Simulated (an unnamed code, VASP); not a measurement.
**Ga36CN35 (C_N): VASP beside the unnamed code**

One calculation is typed for both programs; each brings its own data sets. How far apart do they land? The cell is taken from a series of runs on this material, whose earlier steps may have relaxed, scaled, displaced or heated it; both programs get it as it stands.

Program: the unnamed code. Level of theory: plane waves, with VASP 6.6.1 beside it; PBEsol. Results are calculated unless marked as measured.

## 1. Set-up

The cell holds 72 atoms: 36 Ga, 35 N and 1 C. Cell: a = 9.549 Å, b = 9.549 Å, c = 10.371 Å, α = 90.0°, β = 90.0°, γ = 120.0°. It derives from GaN (GaN (P6_3mc)). Nearest the centre at fractional (0.556, 0.444, 0.438): C72 at 0.01 Å, Ga30 at 1.92 Å, Ga14 at 1.92 Å, Ga18 at 1.93 Å, Ga17 at 1.93 Å, N64 at 3.19 Å, N49 at 3.20 Å, N68 at 3.20 Å. The cell carries charge −1.

As a file:

```
Ga N C
1.0
     9.54859    0.00000    0.00000
    -4.77429    8.26932    0.00000
     0.00000    0.00000   10.37092
Ga N C
36 35 1
Direct
  0.22351 0.11165 0.25037
  0.11190 0.22317 0.49867
  0.22202 0.11086 0.74950
  0.11055 0.22255 0.00021
  0.22347 0.44520 0.25031
  0.11043 0.55580 0.49948
  0.22197 0.44450 0.74956
  0.11039 0.55567 0.00024
  0.22200 0.77771 0.24998
  0.11041 0.88930 0.49942
  0.22202 0.77771 0.74963
  0.11044 0.88931 0.00023
  0.55462 0.11157 0.25023
  0.44562 0.22565 0.49914
  0.55528 0.11080 0.74954
  0.44393 0.22264 0.99829
  0.55543 0.44433 0.25168
  0.44527 0.55448 0.49909
  0.55535 0.44433 0.74680
  0.44390 0.55586 0.99831
  0.55455 0.77630 0.25030
  0.44394 0.88931 0.49947
  0.55522 0.77774 0.74953
  0.44402 0.88928 0.00023
  0.88880 0.11097 0.25051
  0.77667 0.22303 0.49861
  0.88874 0.11097 0.74905
  0.77725 0.22249 0.00017
  0.88817 0.44511 0.25027
  0.77408 0.55411 0.49911
  0.88888 0.44442 0.74952
  0.77709 0.55580 0.99828
  0.88810 0.77621 0.25034
  0.77659 0.88783 0.49865
  0.88888 0.77769 0.74950
  0.77719 0.88916 0.00019
  0.22033 0.10934 0.43822
  0.11106 0.22220 0.18837
  0.22077 0.11108 0.93783
  0.11095 0.22214 0.68771
  0.22002 0.44544 0.43818
  0.11091 0.55542 0.18810
  0.22073 0.44425 0.93787
  0.11099 0.55565 0.68823
  0.22159 0.77810 0.43820
  0.11090 0.88882 0.18810
  0.22161 0.77806 0.93816
  0.11102 0.88871 0.68820
  0.55435 0.10920 0.43811
  0.44368 0.22081 0.18476
  0.55552 0.11105 0.93786
  0.44321 0.21990 0.69000
  0.44363 0.55609 0.18479
  0.55492 0.44476 0.93625
  0.44313 0.55651 0.68999
  0.55427 0.77970 0.43816
  0.44426 0.88879 0.18809
  0.55547 0.77898 0.93783
  0.44404 0.88869 0.68820
  0.88840 0.11133 0.43845
  0.77764 0.22209 0.18835
  0.88832 0.11137 0.93793
  0.77764 0.22205 0.68767
  0.89051 0.44534 0.43813
  0.77890 0.55600 0.18473
  0.88862 0.44418 0.93782
  0.77977 0.55647 0.68997
  0.89037 0.77936 0.43820
  0.77754 0.88865 0.18836
  0.88863 0.77892 0.93781
  0.77755 0.88874 0.68770
  0.55478 0.44488 0.43784
```

## 2. VASP: single point, PBEsol

With cell and atoms fixed, the geometry can't cause a difference; cores, projectors, grids and the points listed under the comparison can.

Lines of VASP's logs that name or quote its potential files are left out.

File INCAR:

```
SYSTEM = Ga36CN35
PREC = Accurate
ENCUT = 520
EDIFF = 1E-06
NELM = 120
ISMEAR = 0
SIGMA = 0.01
LREAL = Auto
ALGO = Normal
GGA = PS
NELECT = 648
NBANDS = 376
LORBIT = 11
LWAVE = .FALSE.
LCHARG = .FALSE.
ISIF = 2
ISYM = 0
LASPH = .TRUE.
GGA_COMPAT = .FALSE.
EFERMI = MIDGAP
KPAR = 4
```

File POSCAR:

```
Ga36CN35
1.0
    9.5485857167      0.0000000000      0.0000000000
   -4.7742928584      8.2693178009      0.0000000000
    0.0000000000      0.0000000000     10.3709242658
Ga N C
36 35 1
Direct
    0.2235100000      0.1116500000      0.2503700000
    0.1119000000      0.2231700000      0.4986700000
    0.2220200000      0.1108600000      0.7495000000
    0.1105500000      0.2225500000      0.0002100000
    0.2234700000      0.4452000000      0.2503100000
    0.1104300000      0.5558000000      0.4994800000
    0.2219700000      0.4445000000      0.7495600000
    0.1103900000      0.5556700000      0.0002400000
    0.2220000000      0.7777100000      0.2499800000
    0.1104100000      0.8893000000      0.4994200000
    0.2220200000      0.7777100000      0.7496300000
    0.1104400000      0.8893100000      0.0002300000
    0.5546200000      0.1115700000      0.2502300000
    0.4456200000      0.2256500000      0.4991400000
    0.5552800000      0.1108000000      0.7495400000
    0.4439300000      0.2226400000      0.9982900000
    0.5554300000      0.4443300000      0.2516800000
    0.4452700000      0.5544800000      0.4990900000
    0.5553500000      0.4443300000      0.7468000000
    0.4439000000      0.5558600000      0.9983100000
    0.5545500000      0.7763000000      0.2503000000
    0.4439400000      0.8893100000      0.4994700000
    0.5552200000      0.7777400000      0.7495300000
    0.4440200000      0.8892800000      0.0002300000
    0.8888000000      0.1109700000      0.2505100000
    0.7766700000      0.2230300000      0.4986100000
    0.8887400000      0.1109700000      0.7490500000
    0.7772500000      0.2224900000      0.0001700000
    0.8881700000      0.4451100000      0.2502700000
    0.7740800000      0.5541100000      0.4991100000
    0.8888800000      0.4444200000      0.7495200000
    0.7770900000      0.5558000000      0.9982800000
    0.8881000000      0.7762100000      0.2503400000
    0.7765900000      0.8878300000      0.4986500000
    0.8888800000      0.7776900000      0.7495000000
    0.7771900000      0.8891600000      0.0001900000
    0.2203300000      0.1093400000      0.4382200000
    0.1110600000      0.2222000000      0.1883700000
    0.2207700000      0.1110800000      0.9378300000
    0.1109500000      0.2221400000      0.6877100000
    0.2200200000      0.4454400000      0.4381800000
    0.1109100000      0.5554200000      0.1881000000
    0.2207300000      0.4442500000      0.9378700000
    0.1109900000      0.5556500000      0.6882300000
    0.2215900000      0.7781000000      0.4382000000
    0.1109000000      0.8888200000      0.1881000000
    0.2216100000      0.7780600000      0.9381600000
    0.1110200000      0.8887100000      0.6882000000
    0.5543500000      0.1092000000      0.4381100000
    0.4436800000      0.2208100000      0.1847600000
    0.5555200000      0.1110500000      0.9378600000
    0.4432100000      0.2199000000      0.6900000000
    0.4436300000      0.5560900000      0.1847900000
    0.5549200000      0.4447600000      0.9362500000
    0.4431300000      0.5565100000      0.6899900000
    0.5542700000      0.7797000000      0.4381600000
    0.4442600000      0.8887900000      0.1880900000
    0.5554700000      0.7789800000      0.9378300000
    0.4440400000      0.8886900000      0.6882000000
    0.8884000000      0.1113300000      0.4384500000
    0.7776400000      0.2220900000      0.1883500000
    0.8883200000      0.1113700000      0.9379300000
    0.7776400000      0.2220500000      0.6876700000
    0.8905100000      0.4453400000      0.4381300000
    0.7789000000      0.5560000000      0.1847300000
    0.8886200000      0.4441800000      0.9378200000
    0.7797700000      0.5564700000      0.6899700000
    0.8903700000      0.7793600000      0.4382000000
    0.7775400000      0.8886500000      0.1883600000
    0.8886300000      0.7789200000      0.9378100000
    0.7775500000      0.8887400000      0.6877000000
    0.5547800000      0.4448800000      0.4378400000
```

File KPOINTS:

```
Points of the shifted mesh
8
Reciprocal
 0.2500000000  0.2500000000  0.2500000000 1
 0.2500000000  0.2500000000  0.7500000000 1
 0.2500000000  0.7500000000  0.2500000000 1
 0.2500000000  0.7500000000  0.7500000000 1
 0.7500000000  0.2500000000  0.2500000000 1
 0.7500000000  0.2500000000  0.7500000000 1
 0.7500000000  0.7500000000  0.2500000000 1
 0.7500000000  0.7500000000  0.7500000000 1
```

PAW data sets: Ga_d, N and C (PBE family, release 64).

Launch:

```console
$ mpirun -np 8 vasp_std
```

Numbers of over 12 decimals in the logs are rounded to 6 here.

Log:

```text
[banner, memory and clock lines left out]
running    8 mpi-ranks, on    1 nodes
[...]
|                                                                             |
|           W    W    AA    RRRRR   N    N  II  N    N   GGGG   !!!           |
|           W    W   A  A   R    R  NN   N  II  NN   N  G    G  !!!           |
|           W    W  A    A  R    R  N N  N  II  N N  N  G       !!!           |
|           W WW W  AAAAAA  RRRRR   N  N N  II  N  N N  G  GGG   !            |
|           WW  WW  A    A  R   R   N   NN  II  N   NN  G    G                |
|           W    W  A    A  R    R  N    N  II  N    N   GGGG   !!!           |
|                                                                             |
|     For optimal performance we recommend to set                             |
|       NCORE = 2 up to number-of-cores-per-socket                            |
|     NCORE specifies how many cores store one orbital (NPAR=cpu/NCORE).      |
|     This setting can greatly improve the performance of VASP for DFT.       |
[...]
DAV:   5    -0.531177030502E+03   -0.59417E+02   -0.58892E+02 10256   0.462E+01BRMIX: very serious problems
 the old and the new charge density differ
 old charge density:   647.00000 new  647.99999
BRMIX: very serious problems
 the old and the new charge density differ
 old charge density:   647.00000 new  647.99999
BRMIX: very serious problems
 the old and the new charge density differ
 old charge density:   647.00000 new  647.99999
BRMIX: very serious problems
 the old and the new charge density differ
 old charge density:   647.00000 new  647.99999
    0.437E+01
DAV:   6    -0.462084955694E+03    0.69092E+02   -0.27054E+02 10640   0.608E+01    0.126E+01
DAV:   7    -0.465432853841E+03   -0.33479E+01   -0.51524E+01  6848   0.137E+01    0.111E+01
DAV:   8    -0.464845807224E+03    0.58705E+00   -0.57935E+00  8064   0.175E+01    0.371E+00
DAV:   9    -0.464761747573E+03    0.84060E-01   -0.13798E+00  7128   0.729E+00    0.150E+00
[...]
DAV:  17    -0.464764117784E+03   -0.12063E-04   -0.18915E-04 11104   0.628E-02    0.104E-02
DAV:  18    -0.464764124471E+03   -0.66866E-05   -0.86621E-05  6976   0.376E-02    0.942E-03
DAV:  19    -0.464764124371E+03    0.99913E-07   -0.67163E-06  6440   0.136E-02
   1 F= -.46476412E+03 E0= -.46476412E+03  d E =0.000000E+00
```

Hardware: 8 MPI ranks of Intel Xeon 6975P-C (Granite Rapids), shared host.

From OUTCAR (step 2):

```text
 POSITION                                       TOTAL-FORCE (eV/Angst)
 -----------------------------------------------------------------------------------
      1.60115      0.92327      2.59657        -0.007321      0.003718     -0.003174
      0.00301      1.84546      5.17167         0.001735     -0.002311     -0.000295
      1.59070      0.91674      7.77301        -0.005237      0.001973      0.006847
     -0.00692      1.84034      0.00218         0.007757     -0.006064      0.001938
      0.00831      3.68150      2.59595        -0.009255      0.002976      0.006444
     -1.59910      4.59609      5.18007         0.010963     -0.013884      0.000843
     -0.00267      3.67571      7.77363        -0.006375      0.006084      0.002059
     -1.59886      4.59501      0.00249         0.007963     -0.006554      0.002722
     -1.59323      6.43113      2.59252        -0.001691      0.000762      0.004422
     -3.19152      7.35390      5.17945         0.009016     -0.004554      0.003291
     -1.59304      6.43113      7.77436        -0.007052      0.001043      0.004973
     -3.19128      7.35399      0.00239         0.004556     -0.004794      0.001877
      4.76317      0.92261      2.59512        -0.006797      0.005102      0.007166
      3.17772      1.86597      5.17654        -0.006417      0.015791     -0.014621
[...]
-----------------------------------------------------------------------------------
    total drift:                                0.012771      0.000280      0.055500

  FREE ENERGIE OF THE ION-ELECTRON SYSTEM (eV)
  ---------------------------------------------------
  free  energy   TOTEN  =      -464.7641243707 eV

  energy  without entropy=     -464.7641243707  energy(sigma->0) =     -464.76412437

[... 1 further part left out ...]
```

The run ends at a pressure of 2.44 GPa, with forces up to 0.058 eV/Å.

## 3. The unnamed code: single point, PBEsol

The unnamed code runs on its PAW soft_1 files.

The same cell, functional and mesh now go to the unnamed code.

File input.yaml:

```yaml
crystal:
  checkpoint: "../qm1.relax.run"
  host: checkpoint
total_charge: -1
basis:
  ecutwfc: 420
  xc_grid: 2
hamiltonian:
  xc: pbesol
  pseudopotentials: { kind: paw, paw: { folder: soft_1 }, xc_functional: pbe }
kpoints:
  mp_grid: { grid: [2, 2, 2], shift: [0.5, 0.5, 0.5] }
scf:
  occupations: { method: fixed }
  max_iter: 80
output:
  forces: true
  charged_corrections:
    epsilon: [5.83, 5.83, 6.02]
    static_epsilon: [10.1, 10.1, 11.18]
    defect_position: [0.555556, 0.444444, 0.43791]
  eigenvalues: true
checkpoint:
  write: "../qm1.e420.run"
  compress: false
  write_wavefunctions: false
  write_every: 100000
```

Launch:

```console
$ dft run input.yaml --threads 32 --pin off --max-ram 84787MiB --backend cuda --events-out ev --progress --plain --runs-dir out --max-vram 78GiB
```

Log:

```text
crystal.checkpoint: the structure is that of <dir>, a `relax` run, at its step 6: its result, under pbesol at a charge of -1 e; 72 atoms read, 0 with a starting moment; no density is read with it (checkpoint.read); crystal.structure_sha256 for this input is
Engine: dft, aarch64-unknown-linux-gnu
Pseudopotentials: kind: paw
Pseudopotential: Ga, paw, valence charge 13, recommended cutoff 420 eV (normal), soft_1/Ga.paw
Pseudopotential: N, paw, valence charge 5, recommended cutoff 420 eV (normal), soft_1/N.paw
Pseudopotential: C, paw, valence charge 4, recommended cutoff 420 eV (normal), soft_1/C.paw
Functional definition: PBEsol
  exchange = pbesol_x
  correlation = pbesol_c
device memory: the entry about to start is reckoned to put 14.3 GiB on a device that reports 169.5 GiB free (of which the cap on the GPU budget leaves the run 78.0 GiB)
GPU FFT provider: cuFFT
GPU libraries: cuBLAS 13.8.1, cuFFT 12.4.0, cuSOLVER 12.3.2
GPU matrix products: emulated (plane waves: as basis.precision tells), large ones in fixed point in workspaces of 1.00 GiB
Crystal: 72 atoms, lattice volume = 818.891 Å³
Basis set: ecut = 420 eV, 15995 PW (Γ), exchange–correlation on 128×128×144 points (8 copies of the dense FFT grid, shifted against one another)
Bands: 396, of which v1, the nominal top of the filled ones, is band 324 counted from 1 (323 counted from 0)
Symmetry: 1 space group operations
Space group: P1 (ITA 1), of the structure as read, at distance tolerance 9.4e-5 Å
k-points: 4 of 8 (time reversal used)
Non-local potential: Ga, projectors of the file, l = 0: 2, l = 1: 2, l = 2: 3, l = 3: 1
Non-local potential: N, projectors of the file, l = 0: 2, l = 1: 2, l = 2: 1
Non-local potential: C, projectors of the file, l = 0: 2, l = 1: 2, l = 2: 1
PAW form: soft (Blöchl's): semilocal exchange-correlation on the pseudo side does not see the compensation charge
PAW frozen core: Ga, regenerated for the run's functional, and the local potential with it (the file was generated under x = pbe(κ = 0.804, μ = 0.219515), c = pbe(β = 0.066725))
PAW frozen core: N, regenerated for the run's functional, and the local potential with it (the file was generated under x = pbe(κ = 0.804, μ = 0.219515), c = pbe(β = 0.066725))
PAW frozen core: C, regenerated for the run's functional, and the local potential with it (the file was generated under x = pbe(κ = 0.804, μ = 0.219515), c = pbe(β = 0.066725))
PAW one-centre angular grid: Ga, 590 points (default); XC on 64 Gauss nodes
PAW one-centre angular grid: N, 110 points (default); XC on 64 Gauss nodes
PAW one-centre angular grid: C, 110 points (default); XC on 64 Gauss nodes
Initial density: superposition of atomic densities (chi_scale 0.1, normalization cell, long waves kept (reshape's long-wave potential 0.22 eV rms))
Initial wavefunctions: pseudopotential atomic-orbital guess
GPU buffer pool allocated for 294912 grid points (all kernels)
GPU transforms: local potential and band sums: pruned to the plane-wave sphere, on 64×64×72
Functional: x = pbesol(κ = 0.804, μ = 0.123457), c = pbesol(β = 0.046)
SCF iter   1: F=—  HF=-148299.238225 eV  |Δ(HF+E_count)|=         —  Δρ=1.01e-1  dr2=8.22e1  Hψ=4392
preconditioner: auto → Resta (q_TF=auto, 2.624 Å⁻¹)  ε∞=4.9  [insulator: Δε(μ)=3.422 eV  Ē_g=16.668 eV  n_scr=236 (ndim 8)  ℏωp=33.0 eV  f_vac=0.000  ε∞_Penn≈4.9]
SCF iter   2: F=—  HF=-148279.539424 eV  |Δ(HF+E_count)|=    1.97e1  Δρ=4.45e-2  dr2=1.03e1  Hψ=3116
SCF iter   3: F=—  HF=-148277.701881 eV  |Δ(HF+E_count)|=    1.84e0  Δρ=1.62e-2  dr2=1.69e0  Hψ=1770
automatic band count: iteration 3 solves 375 bands in place of 396: the levels show a gap, and the empty bands left out lie too high to hold charge; the band table lists the bands solved (type scf.n_extra_bands for more)
SCF iter   4: F=—  HF=-148277.352205 eV  |Δ(HF+E_count)|=   3.50e-1  Δρ=3.89e-3  dr2=1.44e-1  Hψ=2698
SCF iter   5: F=—  HF=-148277.294194 eV  |Δ(HF+E_count)|=   5.80e-2  Δρ=2.44e-3  dr2=3.11e-2  Hψ=2606
SCF iter   6: F=—  HF=-148277.310920 eV  |Δ(HF+E_count)|=   1.67e-2  Δρ=7.55e-4  dr2=5.87e-3  Hψ=2588
SCF iter   7: F=—  HF=-148277.312159 eV  |Δ(HF+E_count)|=   1.24e-3  Δρ=1.54e-4  dr2=1.69e-4  Hψ=2480
SCF iter   8: F=—  HF=-148277.307024 eV  |Δ(HF+E_count)|=   5.13e-3  Δρ=4.97e-5  dr2=1.64e-5  Hψ=2612
SCF iter   9: F=—  HF=-148277.309709 eV  |Δ(HF+E_count)|=   2.69e-3  Δρ=3.13e-5  dr2=6.80e-6  Hψ=2796
SCF iter  10: F=—  HF=-148277.309706 eV  |Δ(HF+E_count)|=   3.08e-6  Δρ=9.32e-6  dr2=6.62e-7  Hψ=2612
SCF iter  11: F=-148277.309706 eV  HF=-148277.309706 eV  |Δ(HF+E_count)|=   2.97e-8  Δρ=2.94e-6  dr2=6.67e-8  Hψ=7577
SCF 1 converged in 11 iterations: F = -148277.309706 eV  dr2 = 6.67e-8
  greatest PAW one-centre occupation: 0.996 electrons in one spin orbital (limit 2), on the Ga atom at site 41 (counted from 0), in its partial waves of l = 2
SCF converged after 11 iterations
Free energy (F): -148277.309706 eV
Harris-Foulkes:  -148277.309706 eV  (|F-HF|=2.56e-9)
Internal energy: -148277.309706 eV  (E = F + TS)
E sigma→0 (E₀):  -148277.309706 eV
Fermi energy:    9.901891 eV
--- Per-component energies (eV) ---
  E_band       = -231.168141
  E_kinetic    = 8636.992742
  E_local      = -50802.155442  (includes V_loc(G=0)·N_el)
  E_nonlocal   = -1948.442926
  E_hartree    = 32130.290290
  E_xc         = -4369.220886
  E_vxc        = -4704.734128  (∫ρ·V_xc dr)
  E_paw        = -74855.066107  (= ΣΔE_a)
  E_vpaw       = -15673.426754  (= ΣTr[D̂ρ^β])
  E_aug_tail   = 0.024666  (compensation charges beyond the density's cutoff)
  E_ewald      = -57101.803850
  E_core_change = 32.071807  (= ΣΔE_core)
  E_smearing   = -0.000000  (= −TS)
  E_closure    = 0.000000  (closes the sum)
  E_deformation_potential = -18.107939  (in the stress; not in F)
  Σ components = -148277.309706   (vs F -148277.309706, Δ=0.00e0)
--- Forces (eV/Å), atoms counted from 1 ---
  atom   1  Ga    -0.00674547     0.00264285    -0.00488373
  atom   2  Ga     0.00044070    -0.00131111     0.00337079
  atom   3  N     -0.00285660    -0.02664063    -0.00648096
  atom   4  N     -0.00681268     0.00337091    -0.00128784
  atom   5  Ga    -0.00898490     0.00051949     0.00471399
  atom   6  Ga     0.00599884    -0.00623119     0.00111201
  [... 66 more lines of this table ...]
  max |Σ_I F_I| component: 2.40e-5 eV/Å
--- Charged-cell corrections in eV (Makov–Payne, q = -1.000 e, ε = [5.830, 5.830, 6.020] of the electrons, [10.100, 10.100, 11.180] with the ions) ---
  F (periodic)     = -148277.309706  (uncorrected; the corrections below are reported, never added to it)
  E_corr1          = +0.371117  (monopole, q²α_M/2ε̄L, of the cell on which ε is isotropic)
  F Makov-Payne    = n/a  (the rows are of the electrons' constant alone; dft place-levels tells what screens the charge)
  no potential alignment in this run, which stands beside a crystal: run the host's input off dft write-host-input, and read the two finished runs by dft place-levels (neither reads a slab, a wire or a sheet, whose cell leaves a vacuum)
--- Band table (eV) ---
  k-point 0: bands = ["-6.1794", "-5.9872", "-5.9371", "-5.8811", "-5.7446", "-5.6790", "-5.6086", "-5.5953", "-5.5814", "-5.5206", "-5.5154", "-5.4939", "-5.4865", "-5.4774", "-5.4700", "-5.4563", "-
  k-point 1: bands = ["-6.1794", "-5.9872", "-5.9370", "-5.8812", "-5.7446", "-5.6790", "-5.6085", "-5.5953", "-5.5813", "-5.5207", "-5.5153", "-5.4940", "-5.4864", "-5.4775", "-5.4700", "-5.4562", "-
  k-point 2: bands = ["-6.3018", "-5.9822", "-5.8810", "-5.7455", "-5.7296", "-5.6629", "-5.6437", "-5.5809", "-5.5798", "-5.5625", "-5.5449", "-5.5270", "-5.4816", "-5.4768", "-5.4563", "-5.4543", "-
  k-point 3: bands = ["-6.3018", "-5.9825", "-5.8805", "-5.7454", "-5.7305", "-5.6614", "-5.6445", "-5.5802", "-5.5795", "-5.5639", "-5.5450", "-5.5266", "-5.4828", "-5.4769", "-5.4538", "-5.4538", "-
```

Wall time 2.6 s (1 × NVIDIA GB200 (shared by up to 2 runs) with 32 threads of Arm Neoverse V2, shared host); peak memory 1.3 GiB.

## 4. Comparison

Known differences besides the potentials themselves: fixed occupations in the unnamed code, narrow Gaussian smearing in VASP; the cutoff is 420 eV in the unnamed code and 520 eV in VASP (PREC = Accurate, projectors in real space); the unnamed code makes its cores anew for this functional, VASP keeps those of its PBE data sets. Total energies have different zeros and are not compared.

Compared:

```
              quantity  unnamed  VASP  difference
gap on the k mesh (eV)   2.528  2.531      -0.003
```

The largest component of a force difference here is 26 meV/Å. A gap on the mesh is an upper bound, since the band edges may lie between its points. The cell carries a charge of -1 e against a uniform background, so its pressure also hangs on how the neutralising background is counted, and in a defect's cell a gap may be the spacing between its levels.

## 5. Summary of results

```json
{
  "difference in gap on the k mesh (single point, PBEsol)": "-0.0029 eV"
}
```

**Reading.** The difference in gap on the k mesh is -0.0029 eV (single point, PBEsol), within the 0.08 eV picked in this series as the mark of a large difference. Such differences can come from data sets, numerical settings and the points named under the comparisons, not from the functional's error against experiment.

[Lines on the potential files, build, host, timing and source positions are cut from VASP's logs without a mark.]

[Logs are printed without paths, hosts, clocks, repeated set-up lines and the standing remarks that a program may print on its own settings, such as how far it seeks lower states.]

[Hosts, paths, dates, database ids (printed as entryN), source tags and the programs' standing remarks are cut or masked in the printed files.]

[VASP runs that did not converge can be left out without a line of their own.]
